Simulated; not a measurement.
Suppose In₂O₃ takes space group Pmm2 (No. 25), with In on 1d and 1c; O on 2h and 1a.

Level of theory: DFT PBE, scalar-relativistic, plane waves, PAW. Cutoff 420 eV, Γ-centred mesh, Gaussian smearing, no spin polarisation.

Energies over the elements count from the elements' standard structures at the same level (O₂ as a molecule), with no fitted energy shifts.

Problem. Which cell and coordinates does it relax to?

Solution.

Space group Pmm2 (No. 25). a = 3.661 Å, b = 4.297 Å, c = 6.237 Å, α = 90.00°, β = 90.00°, γ = 90.00°
```csv
atom,site,symmetry,x,y,z
In,1d,mm2,0.5000,0.5000,0.7773
In,1c,mm2,0.5000,0.0000,0.3809
O,2h,m..,0.5000,0.1775,0.0564
O,1a,mm2,0.0000,0.0000,0.5255
```

In on its first site is surrounded by 2 O at 2.23 Å; around In on its second site lie 4 O at 2.04–2.16 Å; O on a site of symmetry m is surrounded by 1 O at 1.53 Å and 2 In at 2.16–2.23 Å; around O on a site of symmetry mm2 lie 2 In at 2.04 Å. Another local minimum with the same sites may exist.

Problem. And its energy and gap?

Solution. The formation energy is −0.49 eV/atom. The gap on the 10×10×6 mesh of the 5-atom cell is 0 eV (the bands overlap slightly).

The last run used Gaussian smearing of 0.10 eV. The zero gap may come from the functional, which often closes small gaps, or the cell may be a true semimetal. Symmetry constrained the relaxation, so the result can be a saddle point. Another cell of In2O3 relaxed alike, in R-3c (a cell as deposited in COD), lies 1.03 eV/atom lower, so this cell isn't the stable form at this level.

Wall-clock times, where recorded: PBE single point (3 runs, 5 atoms), 2.8 to 17 s each; PBE cell relaxation (4 runs, 5 to 10 atoms), 17 s to 1.8 min each. They ran on one thread of Intel Xeon 6975P-C (Granite Rapids). Launch command: `dft run input.yaml --threads 1 --pin off --max-ram 2560MiB --backend cpu --events-out ev --progress --plain --runs-dir out`. Each time covers all that its run computed. The hosts were shared with other jobs. The program was a development build.
